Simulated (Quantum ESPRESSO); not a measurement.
# CuI (Marshite) (F-43m) in Quantum ESPRESSO: further runs

One crystal, CuI (Marshite), is run at these levels: PBEsol, PBE, PBE0-EpsX; tasks: phonons, single point.

Everything below comes from runs of Quantum ESPRESSO 7.5. Logs are shortened: lines on timing, memory, paths and dates and some standing lists are left out, and cuts for length are marked.

**The experiment to reproduce.**

A printed reference work, data compilation reports, for a bulk crystal of CuI: high-frequency dielectric constant 4.84.

The runs below are set against these values where they give the same quantity.

### Step 1. Starting point

It takes space group F-43m (No. 216, cubic). Conventional cell: a = 6.063 Å, b = 6.063 Å, c = 6.063 Å, α = 90.00°, β = 90.00°, γ = 90.00°. I (site symmetry -43m) is surrounded by 4 Cu at 2.63 Å. Cu (site symmetry -43m) has 4 I at 2.63 Å as nearest neighbours.

### Step 2. Phonons, PBEsol

The input, pw.in:

```
&CONTROL
  calculation = 'scf'
  prefix = 'pwscf'
  outdir = './tmp'
  pseudo_dir = './pseudo'
  tprnfor = .true.
  tstress = .true.
  disk_io = 'low'
/
&SYSTEM
  ibrav = 0
  nat = 2
  ntyp = 2
  ecutwfc = 45
  ecutrho = 360
  nbnd = 20
  occupations = 'smearing'
  smearing = 'fd'
  degauss = 0.00367493
/
&ELECTRONS
  conv_thr = 4d-10
  electron_maxstep = 120
  mixing_beta = 0.5
/
ATOMIC_SPECIES
I    126.9045 i_pbesol_v1.uspp.F.UPF
Cu    63.5460 cu_pbesol_v1.2.uspp.F.UPF
CELL_PARAMETERS angstrom
   0.0000000000    3.0315000000    3.0315000000
   3.0315000000    0.0000000000    3.0315000000
   3.0315000000    3.0315000000    0.0000000000
ATOMIC_POSITIONS crystal
I      0.0000000000    0.0000000000    0.0000000000
Cu     0.7500000000    0.7500000000    0.7500000000
K_POINTS automatic
6 6 6 1 1 1
```

The input, relax.in:

```
&CONTROL
  calculation = 'vc-relax'
  prefix = 'pwscf'
  outdir = './tmp'
  pseudo_dir = './pseudo'
  tprnfor = .true.
  tstress = .true.
  disk_io = 'low'
  nstep = 40
  forc_conv_thr = 0.0001
  etot_conv_thr = 1d-06
/
&SYSTEM
  ibrav = 0
  nat = 2
  ntyp = 2
  ecutwfc = 45
  ecutrho = 360
  nbnd = 20
  occupations = 'smearing'
  smearing = 'fd'
  degauss = 0.00367493
/
&ELECTRONS
  conv_thr = 4d-10
  electron_maxstep = 120
  mixing_beta = 0.5
/
&IONS
  ion_dynamics = 'bfgs'
/
&CELL
  cell_dynamics = 'bfgs'
  press = 0
  press_conv_thr = 0.2
/
ATOMIC_SPECIES
I    126.9045 i_pbesol_v1.uspp.F.UPF
Cu    63.5460 cu_pbesol_v1.2.uspp.F.UPF
CELL_PARAMETERS angstrom
   0.0000000000    3.0315000000    3.0315000000
   3.0315000000    0.0000000000    3.0315000000
   3.0315000000    3.0315000000    0.0000000000
ATOMIC_POSITIONS crystal
I      0.0000000000    0.0000000000    0.0000000000
Cu     0.7500000000    0.7500000000    0.7500000000
K_POINTS automatic
6 6 6 1 1 1
```

The input, scf2.in:

```
&CONTROL
  calculation = 'scf'
  prefix = 'pwscf'
  outdir = './tmp'
  pseudo_dir = './pseudo'
  tprnfor = .true.
  tstress = .true.
  disk_io = 'low'
/
&SYSTEM
  ibrav = 0
  nat = 2
  ntyp = 2
  ecutwfc = 45
  ecutrho = 360
  nbnd = 20
  occupations = 'fixed'
/
&ELECTRONS
  conv_thr = 1d-13
  electron_maxstep = 120
  mixing_beta = 0.5
  startingpot = 'file'
  startingwfc = 'file'
/
ATOMIC_SPECIES
I    126.9045 i_pbesol_v1.uspp.F.UPF
Cu    63.5460 cu_pbesol_v1.2.uspp.F.UPF
CELL_PARAMETERS angstrom
   0.0000000000    2.9642838377    2.9642838377
   2.9642838377    0.0000000000    2.9642838377
   2.9642838377    2.9642838377    0.0000000000
ATOMIC_POSITIONS crystal
I      0.0000000000    0.0000000000    0.0000000000
Cu     0.7500000000    0.7500000000    0.7500000000
K_POINTS automatic
6 6 6 1 1 1
```

The input, ph.in:

```
phonons of CuI
&INPUTPH
  prefix = 'pwscf'
  outdir = './tmp'
  tr2_ph = 1d-16
  fildyn = 'dyn'
  niter_ph = 60
  alpha_mix(1) = 0.7
  epsil = .true.
/
0.0000000000 0.0000000000 0.0000000000
```

The input, dynmat.in:

```
&INPUT
  fildyn = 'dyn'
  asr = 'crystal'
  lperm = .true.
  filout = 'dynmat.disp'
  fileig = 'dynmat.eig'
/
```

The input, dynmat_lo.in:

```
&INPUT
  fildyn = 'dyn'
  asr = 'crystal'
  filout = 'dynmat_lo.disp'
  fileig = 'dynmat_lo.eig'
  q(1) = 0
  q(2) = 0
  q(3) = 1
/
```

Potentials or basis: GBRV 1.5 PBEsol.

Command:

```sh
$ OMP_NUM_THREADS=1 pw.x -in pw.in > pw.out
$ OMP_NUM_THREADS=1 pw.x -in relax.in > relax.out
$ OMP_NUM_THREADS=1 pw.x -in scf2.in > scf2.out
$ OMP_NUM_THREADS=1 ph.x -in ph.in > ph.out
$ OMP_NUM_THREADS=1 dynmat.x -in dynmat.in > dynmat.out
$ OMP_NUM_THREADS=1 dynmat.x -in dynmat_lo.in > dynmat_lo.out
```

pw.out:

```text
This program is part of the open-source Quantum ESPRESSO suite
     for quantum simulation of materials; please cite
[... 9 lines left out ...]
     --------------------
     sticks:   dense  smooth     PW     G-vecs:    dense   smooth      PW
     Sum        1639     817    253                43599    15353    2685

     Using Slab Decomposition

     bravais-lattice index     =            0
     lattice parameter (alat)  =       8.1016  a.u.
     unit-cell volume          =     376.0099 (a.u.)^3
     number of atoms/cell      =            2
     number of atomic types    =            2
     number of electrons       =        26.00
     number of Kohn-Sham states=           20
     kinetic-energy cutoff     =      45.0000  Ry
     charge density cutoff     =     360.0000  Ry
     scf convergence threshold =      4.0E-10
     mixing beta               =       0.5000
     number of iterations used =            8  plain     mixing
     Exchange-correlation= SLA  PW   PSX  PSC
                           (   1   4  10   8   0   0   0)

     celldm(1)=   8.101612  celldm(2)=   0.000000  celldm(3)=   0.000000
     celldm(4)=   0.000000  celldm(5)=   0.000000  celldm(6)=   0.000000

     crystal axes: (cart. coord. in units of alat)
               a(1) = (   0.000000   0.707107   0.707107 )
               a(2) = (   0.707107   0.000000   0.707107 )
               a(3) = (   0.707107   0.707107   0.000000 )

     reciprocal axes: (cart. coord. in units 2 pi/alat)
               b(1) = ( -0.707107  0.707107  0.707107 )
               b(2) = (  0.707107 -0.707107  0.707107 )
               b(3) = (  0.707107  0.707107 -0.707107 )

     PseudoPot. # 1 for I  read from file:
     i_pbesol_v1.uspp.F.UPF
     Pseudo is Ultrasoft + core correction, Zval =  7.0
     Generated by new atomic code, or converted to UPF format
     Using radial grid of  893 points,  6 beta functions with:
                l(1) =   0
                l(2) =   0
                l(3) =   1
                l(4) =   1
                l(5) =   2
                l(6) =   2
     Q(r) pseudized with  8 coefficients,  rinner =    1.500   1.500   1.500
                                                       1.500   1.500

     PseudoPot. # 2 for Cu read from file:
     cu_pbesol_v1.2.uspp.F.UPF
     Pseudo is Ultrasoft + core correction, Zval = 19.0
     Generated by new atomic code, or converted to UPF format
     Using radial grid of  867 points,  6 beta functions with:
                l(1) =   0
                l(2) =   0
                l(3) =   1
                l(4) =   1
                l(5) =   2
                l(6) =   2
     Q(r) pseudized with  8 coefficients,  rinner =    1.150   1.150   1.150
                                                       1.150   1.150

     atomic species   valence    mass     pseudopotential
     I                 7.00   126.90450     I ( 1.00)
     Cu               19.00    63.54600     Cu( 1.00)

     24 Sym. Ops. (no inversion) found

   Cartesian axes

     site n.     atom                  positions (alat units)
         1        I      tau(   1) = (   0.0000000   0.0000000   0.0000000  )
         2        Cu     tau(   2) = (   1.0606602   1.0606602   1.0606602  )

     number of k points=    28  Fermi-Dirac smearing, width (Ry)=  0.0037
                       cart. coord. in units 2pi/alat
        k(    1) = (   0.0589256   0.0589256   0.0589256), wk =   0.0185185
        k(    2) = (   0.1767767   0.1767767  -0.0589256), wk =   0.0555556
        k(    3) = (   0.2946278   0.2946278  -0.1767767), wk =   0.0555556
        k(    4) = (  -0.2946278  -0.2946278   0.4124790), wk =   0.0555556
        k(    5) = (  -0.1767767  -0.1767767   0.2946278), wk =   0.0555556
        k(    6) = (  -0.0589256  -0.0589256   0.1767767), wk =   0.0555556
[... 20 lines left out ...]
        k(   27) = (   0.2946278   0.2946278   0.2946278), wk =   0.0185185
        k(   28) = (  -0.2946278  -0.2946278   0.8838835), wk =   0.0555556

     Dense  grid:    43599 G-vectors     FFT dimensions: (  50,  50,  50)

     Smooth grid:    15353 G-vectors     FFT dimensions: (  36,  36,  36)

     Check: negative core charge=   -0.000001

     Initial potential from superposition of free atoms

     starting charge      24.9999, renormalised to      26.0000
     Starting wfcs are   17 randomized atomic wfcs +    3 random wfcs

     Self-consistent Calculation

     iteration #  1     ecut=    45.00 Ry     beta= 0.50
     Davidson diagonalization with overlap
     ethr =  1.00E-02,  avg # of iterations =  7.3

     total energy              =    -467.86497069 Ry
     estimated scf accuracy    <       1.46608313 Ry

     iteration #  2     ecut=    45.00 Ry     beta= 0.50
     Davidson diagonalization with overlap
     ethr =  5.64E-03,  avg # of iterations =  3.0
[... 162 lines left out ...]
     total energy              =    -468.65421095 Ry
     estimated scf accuracy    <          6.4E-10 Ry

     iteration # 26     ecut=    45.00 Ry     beta= 0.50
     Davidson diagonalization with overlap
     ethr =  2.47E-12,  avg # of iterations =  1.3

     End of self-consistent calculation

          k = 0.0589 0.0589 0.0589 (  1907 PWs)   bands (ev):

  -104.7699 -62.3539 -62.3539 -62.3539  -7.6441   2.5814   2.7233   2.7233
     4.5076   4.5076   6.0087   6.3269   6.3269   7.7992  11.1152  11.3098
    11.3098  14.8325  15.6203  15.6203

          k = 0.1768 0.1768-0.0589 (  1926 PWs)   bands (ev):

  -104.7699 -62.3540 -62.3539 -62.3539  -7.4844   2.0003   2.6682   2.7513
     4.4806   4.5169   5.3306   5.8391   6.1872   8.7050  11.0530  11.5936
    11.9439  14.5765  15.2445  16.0844
[... 79 lines left out ...]
          k =-0.6482 0.0589 0.0589 (  1921 PWs)   bands (ev):

  -104.7699 -62.3540 -62.3539 -62.3539  -6.9471   0.8334   2.5090   2.6187
     4.4423   4.5886   4.5892   4.8955   4.9165   9.1012   9.4377  14.7978
    15.5161  16.0083  17.8939  18.6727

          k =-0.5303 0.1768-0.0589 (  1918 PWs)   bands (ev):

  -104.7699 -62.3540 -62.3539 -62.3539  -7.0350   1.0807   2.3194   2.6347
     4.4289   4.5490   4.6872   4.9701   5.1962   9.6424  10.2503  12.5894
    14.3947  15.4972  17.9791  18.3397

          k =-0.4125 0.0589 0.0589 (  1929 PWs)   bands (ev):

  -104.7699 -62.3540 -62.3539 -62.3539  -7.2230   1.3902   2.6087   2.6550
     4.4021   4.5650   5.0217   5.3277   5.3481   9.4897   9.8035  12.8063
    13.5178  14.3290  16.9846  18.3165
[... 55 lines left out ...]
          k =-0.2946-0.2946 0.8839 (  1912 PWs)   bands (ev):

  -104.7699 -62.3540 -62.3539 -62.3539  -7.0668   0.9303   2.3444   2.7343
     4.4735   4.5180   4.6350   5.1921   5.5225   9.3459  11.2133  12.3799
    13.5383  15.6194  16.2504  16.9031

     the Fermi energy is     7.0834 ev

!    total energy              =    -468.65421095 Ry
     estimated scf accuracy    <          1.3E-10 Ry
     smearing contrib. (-TS)   =      -0.00000000 Ry
     internal energy E=F+TS    =    -468.65421095 Ry

     The total energy is F=E-TS. E is the sum of the following terms:
     one-electron contribution =    -417.13079833 Ry
     hartree contribution      =     217.49966642 Ry
     xc contribution           =     -86.33706964 Ry
     ewald contribution        =    -182.68600940 Ry

     convergence has been achieved in  26 iterations

     Forces acting on atoms (cartesian axes, Ry/au):

     atom    1 type  1   force =    -0.00000000   -0.00000000    0.00000000
     atom    2 type  2   force =     0.00000000   -0.00000000    0.00000000

     Total force =     0.000000     Total SCF correction =     0.000000

     Computing stress (Cartesian axis) and pressure

          total   stress  (Ry/bohr**3)                   (kbar)     P=      -27.92
  -0.00018977  -0.00000000   0.00000000          -27.92       -0.00        0.00
  -0.00000000  -0.00018977  -0.00000000           -0.00      -27.92       -0.00
   0.00000000  -0.00000000  -0.00018977            0.00       -0.00      -27.92

=------------------------------------------------------------------------------=
   JOB DONE.
=------------------------------------------------------------------------------=
```

scf2.out:

```text
This program is part of the open-source Quantum ESPRESSO suite
     for quantum simulation of materials; please cite
[... 9 lines left out ...]
     --------------------
     sticks:   dense  smooth     PW     G-vecs:    dense   smooth      PW
     Sum        1555     769    241                40677    14331    2445
[... 336 lines left out ...]
   0.00000530  -0.00000000   0.00000000            0.78       -0.00        0.00
  -0.00000000   0.00000530   0.00000000           -0.00        0.78        0.00
   0.00000000   0.00000000   0.00000530            0.00        0.00        0.78

=------------------------------------------------------------------------------=
   JOB DONE.
=------------------------------------------------------------------------------=
```

Wall time 11 min (1 thread of Intel Xeon Platinum 8488C (Sapphire Rapids), shared host); peak memory 0.21 GiB.

Results:

* Free energy: -6376.3929 eV
* Relaxed volume: 26.05 Å³/atom
* Relaxed cell: a = 4.192 Å, b = 4.192 Å, c = 4.192 Å, α = 60.00°, β = 60.00°, γ = 60.00°
* Space group after relaxing (to 0.05 Å): F-43m (No. 216)
* Pressure after relaxing: 0.1 GPa
* Electronic dielectric tensor (diagonal): 6.72
* Born charges (mean of the diagonal): I -0.99; Cu +0.90 e
* Highest phonon frequency at Γ, LO-TO splitting left out: 146 cm⁻¹
* Static dielectric tensor (diagonal): 7.66

The path:
```tsv
step	energy change (eV)	largest force (eV/Å)	pressure (GPa)	volume (Å³)
1	0.0000	0.0000	-2.79	55.72
2	-0.0126	0.0000	-2.32	54.93
3	-0.0263	0.0000	-1.45	53.76
4	-0.0341	0.0000	0.05	52.04
5	-0.0341	0.0000	0.00	52.09
```

Final structure:
```
I Cu
1.0
     0.00000    2.96428    2.96428
     2.96428    0.00000    2.96428
     2.96428    2.96428    0.00000
I Cu
1 1
Direct
  0.00000 0.00000 0.00000
  0.75000 0.75000 0.75000
```

Phonon frequencies in cm⁻¹ (negative: imaginary):
| q point | frequencies |
| --- | --- |
| (0.000, 0.000, 0.000) | -12 -12 -12 146 146 146 |

Electronic dielectric tensor:
```
6.72 0.00 0.00
0.00 6.72 0.00
0.00 0.00 6.72
```

Born effective charge tensors (e):
atom 1, I
```
-0.99  0.00  0.00
 0.00 -0.99  0.00
 0.00  0.00 -0.99
```
atom 2, Cu
```
0.90 0.00 0.00
0.00 0.90 0.00
0.00 0.00 0.90
```

Optical modes at Γ, degenerate ones joined, polar ones without the macroscopic field:
```
cm⁻¹  components  symmetry     active in  IR intensity, summed ((D/Å)²/amu)
 147           3        T2  IR and Raman                               1.47
```

Zone-centre frequencies without and with the macroscopic field along z (cm⁻¹):
|  | optical modes in rising order |
| --- | --- |
| without | 147 147 147 |
| with the field | 147 147 156 |

Static dielectric tensor, electrons and zone-centre modes:
```
7.66 0.00 0.00
0.00 7.66 0.00
0.00 0.00 7.66
```

Caveat: the Born charges break their sum rule by 0.09 e, a sign of too thin a mesh.

(Continued in part 2 of 2.)
